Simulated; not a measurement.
# LiCrS2: a fit and a missing row

LiCrS2, P-3m1, a = 3.496 Å, c = 5.991 Å. The structure is a COD entry; whether it is the stable form wasn't checked. The program: r2SCAN, PAW, 500 eV, Γ-centred 9×9×6 mesh on 4 atoms, Gaussian smearing 0.02 eV; collinear spin, largest moment 2.8 μB. Shape and atoms are relaxed at each volume; pressure is positive in compression.

| V (Å³/atom) | P (GPa) |
| --- | --- |
| 14.903 | 4.67 |
| 15.379 | 2.15 |
| 15.855 | 0.02 |
| 16.330 | -1.80 |
| 16.806 | ? |

**Question.** Take V0 = 15.855 Å³/atom, count pressures from its P0 = 0.02 GPa, fit the third-order Birch–Murnaghan form to the other rows, and predict the missing pressure.

**Answer.** With the Eulerian strain f = ½[(V0/V)^(2/3) − 1] and y = (P − P0)/[3f(1 + 2f)^(5/2)], the form is the line y = B0 + 1.5 B0 (B0′ − 4) f. Rows (f, y): 0.02107, 66.4; 0.01026, 65.8; -0.00974, 65.4. Means f = 0.007197, y = 65.867; Σ(Δf)² = 0.0004887, ΣΔfΔy = 0.01510; the slope is their ratio. y = 65.64 + 30.90 f GPa, so B0 = 65.6 GPa and B0′ = 4 + 2 × (30.90)/(3 × 65.64) = 4.31. At V = 16.806, f = -0.01904, y = 65.05 and P = -3.35 GPa. The run gave -3.34 GPa, so the fit is 0.01 GPa too low, a small miss on the scale of the series. The form still works here, 33 % of the fitted range beyond its end.

The state reached may not be the lowest one. The cell holds one magnetic atom, so it can only be ferromagnetic; an antiferromagnetic order may lie lower.

Cost: 5 runs of about 6.6 core-minutes in all, on Intel Xeon Platinum 8559C (Emerald Rapids) (shared hosts).